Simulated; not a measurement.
Set up this calculation, as the native input.

```yaml
Task: relaxation of cell and atoms
Functional: PBEsol
Potentials_or_basis: all-electron LAPW, scalar-relativistic
Basis_error_allowed: 0.002 eV/atom
k_mesh: 8 × 8 × 5
Occupations: fermi-dirac, width 0.05 eV
Spin: no spin polarisation
Target_pressure: 20 GPa
```

The system is Te2Pd (Merenskyite).

```
Te Pd
1.0
     4.03650    0.00000    0.00000
    -2.01825    3.49571    0.00000
     0.00000    0.00000    5.12620
Te Pd
2 1
Direct
  0.66667 0.33333 0.75000
  0.33333 0.66667 0.25000
  0.00000 0.00000 0.00000
```

One way to write it, as run:

input.yaml

```yaml
crystal:
  lattice:
    - [4.0365, 0.0, 0.0]
    - [-2.01825, 3.4957115424, 0.0]
    - [0.0, 0.0, 5.1262]
  atoms:
    - { symbol: Te, position: [0.6666666667, 0.3333333333, 0.75] }
    - { symbol: Te, position: [0.3333333333, 0.6666666667, 0.25] }
    - { symbol: Pd, position: [0.0, 0.0, 0.0] }
kpoints:
  mp_grid: { grid: [8, 8, 5] }
scf:
  occupations: { method: fermi_dirac, width: 0.05 }
hamiltonian:
  xc: pbesol
  pseudopotentials: { kind: all_electron, lapw: { basis_error: 0.002 } }
output:
  forces: true
  stress: true
relax:
  f_tol: 0.02
  max_steps: 60
  cell: { p_target: 20 }
```

Potentials or basis: all-electron LAPW, scalar-relativistic.

The run is started by

```bash
$ dft run input.yaml --threads 2 --pin off --max-ram 8192MiB --backend cpu --events-out ev --progress --plain --runs-dir out
```

Results of the run:

- Relaxed volume: 20.18 Å³/atom
- Relaxed cell: a = 3.859 Å, b = 3.859 Å, c = 4.695 Å, α = 90.00°, β = 90.00°, γ = 120.00°
- Space group after relaxing (to 0.05 Å): P-3m1 (No. 164)
- Energy change on relaxing (the enthalpy is what falls): +171.5 meV/atom
- Ionic steps: 6
- Pressure after relaxing: 20.0 GPa
- Largest force after relaxing: 0.005 eV/Å

Caveat: the volume moved by over 15 %.

It took 56 s on 2 threads of Arm Neoverse V2, on a shared host, peak memory 0.51 GiB.
